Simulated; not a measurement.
The system is NiTe2 (Melonite).

```
CELL_PARAMETERS angstrom
3.86100 0.00000 0.00000
-1.93050 3.34372 0.00000
0.00000 0.00000 5.29700
ATOMIC_POSITIONS crystal
Te 0.66667 0.33333 0.75000
Te 0.33333 0.66667 0.25000
Ni 0.00000 0.00000 0.00000
```

Base run:

```yaml
Program: an electronic-structure code
Functional: LDA
Potentials_or_basis: built-in PAW
Cutoff: "420 eV (not typed: the program's choice for these potentials)"
k_mesh: 6 × 6 × 4
Occupations: fermi-dirac, width 0.05 eV
Spin: non-collinear spin, ferromagnetic start, spin-orbit coupling
Starting_moments: "[[0.0, 0.0, 0.0], [0.0, 0.0, 0.0], [0.577, 0.577, 0.577]] μB"
```

Its results: band gap on the k mesh none (metal or under the smearing width); pressure -5.2 GPa; net moment 0.00 μB per cell; largest force 0.431 eV/Å.

Problem. The run is repeated on the same cell with these changes: functional from LDA to PBE; moments at the start from [0.0, 0.0, 0.0, 0.0, 0.0, 0.0, 0.58, 0.5 to [0.0, 0.0, 0.0, 0.0, 0.0, 0.0, 0.0, 0.0,. What comes out?

Solution. Band gap on the k mesh none (metal or under the smearing width); pressure 1.0 GPa; net moment 0.00 μB per cell; largest force 0.084 eV/Å.

Caveats: the starting moments weren't kept; the thresholds are loose for stress; the PAW data sets come from PBE, with cores solved anew for the run's functional, which leaves a small shift of forces and pressure (some runs).

Wall time of the runs with 3 atoms in the input: PBE band structure with spin-orbit coupling, 27 s on 2 threads of AMD EPYC 9R45 (Zen 5); LDA band structure with spin-orbit coupling, 59 s on 2 threads of Intel Xeon 6975P-C (Granite Rapids). Each time covers all that its run computed. The hosts were shared, and the program was a development build.
